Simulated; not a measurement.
Runs of the program on NbB2. The structure is hexagonal, space group P6/mmm (No. 191). Conventional cell: a = 3.086 Å, b = 3.086 Å, c = 3.306 Å, α = 90.00°, β = 90.00°, γ = 120.00°. Around Nb (site symmetry 6/mmm) lie 12 B at 2.43 Å. B (site symmetry -6m2) is surrounded by 3 B at 1.78 Å.

| task | level | U | cell | cutoff (eV) | hubbard projectors | double counting | points for each segment of the path | gap on the mesh (eV) | pressure (GPa) | V0 of scaled cells (Å³/atom) | B0 (GPa) |
| --- | --- | --- | --- | --- | --- | --- | --- | --- | --- | --- | --- |
| equation of state | RPBE | - | as given | 420 | - | - | - | - | - | 9.41 | (b) |
| equation of state | BLYP+D4 | - | as given | 420 | - | - | - | - | - | 9.09 | 291 |
| relaxation of cell and atoms | r2SCAN+U | Nb d U = 7 eV | relaxed | 500 | ortho-atomic (the default) | fll (the default) | - | - | 0.0 | - | - |
| band structure | LDA+U | Nb d U = 7 eV | as given | 420 | ortho-atomic (the default) | fll (the default) | 14 | none | -2.7 | - | - |
| band structure | PBEsol | - | as given | 420 | - | - | 14 | none | (a) | - | - |

Alike in all rows: potentials or basis built-in PAW; no spin polarisation; k mesh 10 × 10 × 8; smearing fermi-dirac 0.05 eV.

**Question.** Estimate the missing entries.

**Answer.** (a) 0.5; (b) 278.

Caveats: the PAW data sets come from PBE, with cores solved anew for the run's functional, which leaves a small shift of forces and pressure (some runs); the potentials were made for another functional, which shifts forces and pressure (some runs); the cell was scaled at fixed shape and fractional positions, which overstates the stiffness of a crystal with free parameters, most of all of layers and chains (some runs); the U is typed as a test and isn't derived for this compound (some runs); the plane-wave basis is chosen anew once the cell has moved, so the energies of steps on either side of that aren't comparable (some runs); U without spin polarisation on a metal has little footing (some runs).

A k mesh can miss the band edges, and the runs leave out spin-orbit coupling on Nb.

A gap of «none» marks a metal or a gap under the smearing width.

Runs at the PBE level aren't shown here.

Wall times with 3 atoms in the input: PBEsol band structure, 2.9 s; LDA+U band structure, 5.5 s; RPBE equation of state, 12 s; BLYP+D4 equation of state, 15 s; r2SCAN+U cell relaxation, 27 s. They ran on 2 threads of Arm Neoverse N1. Launch command of the longest: `dft run input.yaml --threads 2 --pin off --max-ram 5120MiB --backend cpu --events-out ev --progress --plain --runs-dir out`. Each time covers all that its run computed. The hosts were shared with other jobs. The program was a development build.
